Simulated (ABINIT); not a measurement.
## Au: equation of state with PBE

The system is Au.

```
CELL_PARAMETERS angstrom
0.00000 2.03500 2.03500
2.03500 0.00000 2.03500
2.03500 2.03500 0.00000
ATOMIC_POSITIONS crystal
Au 0.00000 0.00000 0.00000
```

| Item | Value |
| --- | --- |
| Program | ABINIT 10.8.3 (patched build) |
| Task | equation of state |
| Functional | PBE |
| Potentials or basis | JTH PAW PBE v2.0 |
| Cutoff | 844 eV |
| k mesh | 11 × 11 × 11 |
| Occupations | fermi-dirac, width 0.05 eV |
| Spin | no spin polarisation |
| Fine-grid cutoff | 1442.2 eV |
| Exchange and correlation inside the PAW spheres | full angular mesh (pawxcdev 0, this build's default; the released program takes 1) |

- Equilibrium volume: 17.98 Å³/atom (rough: see the caveat)
- Bulk modulus: 141 GPa (rough)

Energy against volume, from the lowest point:
```tsv
volume (Å³/atom)	energy (meV/atom)
15.843	149.36
16.181	100.77
16.518	63.30
16.855	35.62
17.192	16.51
17.529	4.92
17.866	0.00
```

Run time: 2.1 min on 1 thread of Arm Neoverse V2, on a shared host, peak memory 0.16 GiB.

Caveat: pressures at fixed basis lie under the slope of the energies; the minimum lies near or beyond the end of the volumes run. The run has no spin-orbit coupling, so splittings on Au are missing.
